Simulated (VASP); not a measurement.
Write the native input for VASP 6.6.1 that does the following.

```yaml
Task: single point
Functional: PBE
Potentials_or_basis: VASP PAW PBE potentials, release 64 (Hf_pv, Si, N)
Cutoff: 520 eV
k_mesh: 3 × 3 × 2
Occupations: fermi-dirac, width 0.01 eV
Spin: no spin polarisation
Dipole_correction: no
Further_INCAR_settings: LREAL = Auto; ALGO = Fast; EDIFF = 1e-06; NBANDS = 126
```

The structure of HfSi17N24 (a cell with a defect) lies in POSCAR:

```
HfSi17N24
1.0
    7.6044000000      0.0000000000      0.0000000000
   -3.8022000000      6.5856035805      0.0000000000
    0.0000000000      0.0000000000      8.7189000000
Hf Si N
1 17 24
Direct
    0.7410093041      0.1575828527      0.0833333333
    0.7698863016      0.1714726172      0.4246405229
    0.7698863016      0.1714726172      0.7420261438
    0.5874340440      0.7575682567      0.2577212091
    0.5957074987      0.7625014316      0.5833333333
    0.5874340440      0.7575682567      0.9089454576
    0.8300965622      0.6159846445      0.0833333333
    0.8302979244      0.5916015937      0.4165013064
    0.8302979244      0.5916015937      0.7501653603
    0.2382517133      0.8299329390      0.2513117745
    0.2355592091      0.8271565368      0.5833333333
    0.2382517133      0.8299329390      0.9153548922
    0.4002578388      0.2409658582      0.0833333333
    0.4088896812      0.2333511399      0.4176500858
    0.4088896812      0.2333511399      0.7490165809
    0.1725691861      0.4059416137      0.2519271061
    0.1768602947      0.4081379397      0.5833333333
    0.1725691861      0.4059416137      0.9147395606
    0.0419523785      0.3351540432      0.0833333333
    0.0301899568      0.3332693014      0.4184748965
    0.0301899568      0.3332693014      0.7481917701
    0.6842073221      0.0092013213      0.2784801018
    0.7082612163      0.0243294887      0.5833333333
    0.6842073221      0.0092013213      0.8881865649
    0.6788723574      0.7267619281      0.0833333333
    0.6631517472      0.6822883686      0.4190348595
    0.6631517472      0.6822883686      0.7476318071
    0.9751032771      0.6817633250      0.2492779005
    0.9737403799      0.6701438680      0.5833333333
    0.9751032771      0.6817633250      0.9173887662
    0.3228539314      0.9795072379      0.0833333333
    0.3024017102      0.9719110645      0.4180097146
    0.3024017102      0.9719110645      0.7486569521
    0.3230101556      0.2956356165      0.2535259127
    0.3304639725      0.2994559002      0.5833333333
    0.3230101556      0.2956356165      0.9131407540
    0.6565906173      0.3663262830      0.0833333333
    0.6699935238      0.3310464719      0.4164554779
    0.6699935238      0.3310464719      0.7502111887
    0.3301409450      0.6639821478      0.2518870962
    0.3367194626      0.6680604329      0.5833333333
    0.3301409450      0.6639821478      0.9147795705
```

These files were run (other wordings do the same):

INCAR

```
ALGO = Fast
EDIFF = 1E-6
ENCUT = 520
GGA = PE
ISIF = 2
ISMEAR = -1
LASPH = T
LCHARG = T
LELF = T
LREAL = Auto
LVHAR = T
LWAVE = F
NBANDS = 126
NELM = 100
PREC = Accurate
SIGMA = 0.01
```

KPOINTS

```
k-points
0
Gamma
  3 3 2
```

Potentials or basis: VASP PAW PBE potentials, release 64 (Hf_pv, Si, N).

Run with:

```sh
$ cat potpaw_PBE.64/Hf_pv/POTCAR potpaw_PBE.64/Si/POTCAR potpaw_PBE.64/N/POTCAR > POTCAR
$ mpirun -np 1 vasp_std > vasp.out
```

Results of the run:

The pressure is 12.0 GPa, the largest force is 0.058 eV/Å and the band gap on the k mesh is 3.85 eV, indirect (least direct gap 4.07 eV).

Caveat: spin-orbit coupling is left out, which moves the levels of the heavy elements.

Wall time 16 min on 1 thread of AMD EPYC 9R45 96-Core Processor (Zen 5), with other jobs on the host, peak memory 0.73 GiB.
